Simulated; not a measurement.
input.yaml

```yaml
crystal:
  lattice:
    - [2.3094383185, 1.3333548349, 7.1290167225]
    - [-2.3094383185, 1.3333548349, 7.1290167225]
    - [0.0, -2.6667096698, 7.1290167225]
  atoms:
    - { symbol: Zn, position: [0.5047573871, 0.5047573871, 0.5047573871] }
    - { symbol: Cd, position: [-0.0009315202, -0.0009315202, -0.0009315202] }
    - { symbol: Te, position: [0.1293451525, 0.1293451525, 0.1293451525] }
    - { symbol: Te, position: [0.6168289807, 0.6168289807, 0.6168289807] }
basis:
  ecutwfc: 420
kpoints:
  mp_grid: { grid: [9, 9, 9] }
hamiltonian:
  xc: pbe
scf:
  occupations: { method: gaussian, width: 0.02 }
output:
  forces: true
  stress: true
  eigenvalues: true
```

It can be run as
```bash
dft run input.yaml --threads 1 --pin off --backend cpu --events-out ev --progress --plain --runs-dir out  # memory cap (--max-ram) not shown
```

Theory: DFT PBE, scalar-relativistic, plane waves, PAW.

Part of what the program printed, abridged (final results; tables in files aren't shown):

```
SCF 1 converged in 8 iterations: F = -25534.936831 eV  dr2 = 4.48e-8
SCF converged after 8 iterations
Free energy (F): -25534.936831 eV
Harris-Foulkes:  -25534.936831 eV  (|F-HF|=4.40e-8)
Internal energy: -25534.936831 eV  (E = F + TS)
E sigma→0 (E₀):  -25534.936831 eV
Fermi energy:    6.945128 eV
--- Per-component energies (eV) ---
  E_band       = -1100.165892
  E_kinetic    = 995.997365
  E_local      = -9023.395195  (includes V_loc(G=0)·N_el)
  E_nonlocal   = 27.071736
  E_hartree    = 4539.492867
  E_xc         = -561.533050
  E_vxc        = -480.517652  (∫ρ·V_xc dr)
  E_paw        = -15236.569574  (= ΣΔE_a)
  E_vpaw       = -1698.311803  (= ΣTr[D̂ρ^β])
  E_aug_tail   = -0.000716  (compensation charges beyond the density's cutoff)
  E_ewald      = -6276.000264
  E_smearing   =  0.000000  (= −TS)
--- Forces (eV/Å), atoms counted from 1 ---
  atom   1  Zn     0.00000000     0.00000000    -1.95399709
  atom   2  Cd     0.00000000     0.00000000    -0.12234681
  atom   3  Te     0.00000000     0.00000000     0.21825961
  atom   4  Te     0.00000000     0.00000000     1.85811435
--- Stress (GPa, compression-positive) ---
       -1.532229       0.000000       0.000000
        0.000000      -1.532229       0.000000
        0.000000       0.000000       6.158342
  P = ⅓ Tr σ = 1.0313 GPa (10.313 kbar)
--- Band table (eV; the first three rows and the last of 85) ---
  k-point 0: bands = ["-95.5602", "-56.6246", "-56.6246", "-56.6172", "-29.5856", "-29.5587", "-29.5587", "-29.5374", "-29.5374", "-29.4047", "-29.3959", "-29.3959", "-29.3858", "-29.3858", "-4.7524", "-3.9448", "-1.6385", "-1.6385", "-1.4572", "-1.4572", "-1.4448", "-0.1056", "-0.1056", "-0.0709", "-0.0247", "-0.0247", "1.8658", "5.5374", "5.5374", "6.3787", "6.5370", "6.5370", "7.3529", "8.1940", "10.8570", "10.8570", "11.5673", "11.5970"]
  k-point 1: bands = ["-95.5602", "-56.6246", "-56.6246", "-56.6171", "-29.5856", "-29.5587", "-29.5587", "-29.5374", "-29.5373", "-29.4047", "-29.3959", "-29.3959", "-29.3858", "-29.3858", "-4.7084", "-3.9262", "-1.6302", "-1.6222", "-1.4667", "-1.4564", "-1.4292", "-0.1219", "-0.1038", "-0.0445", "-0.0250", "-0.0214", "1.9313", "5.0388", "5.4532", "5.6105", "6.3185", "6.3679", "8.1698", "8.6760", "10.7507", "11.1142", "11.3402", "11.7346"]
  k-point 2: bands = ["-95.5602", "-56.6247", "-56.6246", "-56.6171", "-29.5855", "-29.5588", "-29.5587", "-29.5374", "-29.5372", "-29.4046", "-29.3959", "-29.3959", "-29.3858", "-29.3856", "-4.5921", "-3.8796", "-1.6103", "-1.5786", "-1.4749", "-1.4529", "-1.4001", "-0.1346", "-0.1008", "-0.0373", "-0.0113", "0.0127", "2.0869", "4.2775", "4.5028", "5.2632", "5.8857", "5.9923", "8.9967", "9.3610", "10.6736", "11.3570", "11.7231", "12.1776"]
  k-point 84: bands = ["-95.5602", "-56.6246", "-56.6246", "-56.6172", "-29.5856", "-29.5587", "-29.5587", "-29.5374", "-29.5373", "-29.4047", "-29.3959", "-29.3959", "-29.3858", "-29.3858", "-4.5926", "-4.0582", "-1.6295", "-1.6174", "-1.5498", "-1.4557", "-1.4556", "-0.2022", "-0.1072", "-0.0987", "-0.0253", "-0.0211", "3.2703", "3.9462", "5.3656", "5.6054", "5.8853", "6.1367", "8.6829", "9.0623", "10.6731", "11.4686", "11.4769", "11.8860"]
```

The calculation finished and met its thresholds.

The PBE single point behind this (4 atoms in its input) took 25 s (wall time) on one thread (processor not recorded). The program was a development build.
